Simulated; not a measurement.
## NbAl₃: how the energy converges with the cutoff

NbAl₃, I4/mmm, a = 3.834 Å, c = 8.585 Å. The structure is a Materials Project entry; whether it is the stable form wasn't checked. The program: PBE, PAW, cutoff varied, Γ-centred 16×16×16 mesh on 4 atoms, Gaussian smearing 0.10 eV; no spin polarisation. Single points at one geometry, the cutoff alone changed; ΔE is the energy at zero smearing over the run at 600 eV (runs within 0.3 meV/atom of it are left out). The runs up to 350 eV lie under the cutoff recommended for these PAW datasets.

| cutoff (eV) | ΔE (meV/atom) |
| --- | --- |
| 200 | 846.67 |
| 250 | ? |
| 300 | 31.98 |
| 350 | 6.51 |
| 420 | 0.52 |

Task: Assume ΔE falls exponentially with the cutoff, fit y = ln ΔE against x, the cutoff in eV, to the other rows, and predict the missing value.

Result: y = 6.741, 3.465, 1.873, -0.654. Means x = 317.5, y = 2.8562; Σ(Δx)² = 25675, ΣΔxΔy = -858.9; the slope is their ratio. y = 13.48 − 0.03345 x, a factor of ten per 69 eV. At 250 eV this gives ΔE = 166.92 meV/atom. The run gave 176.57, a ratio of 0.95. The decay is steady over these rows.

Time and hardware: 7 of the runs behind this (PBE single point; inputs of 4 atoms) needed 4.2 to 19 s of wall time each (median 8.2 s), on 2 threads (processor not recorded). The program was a development build.
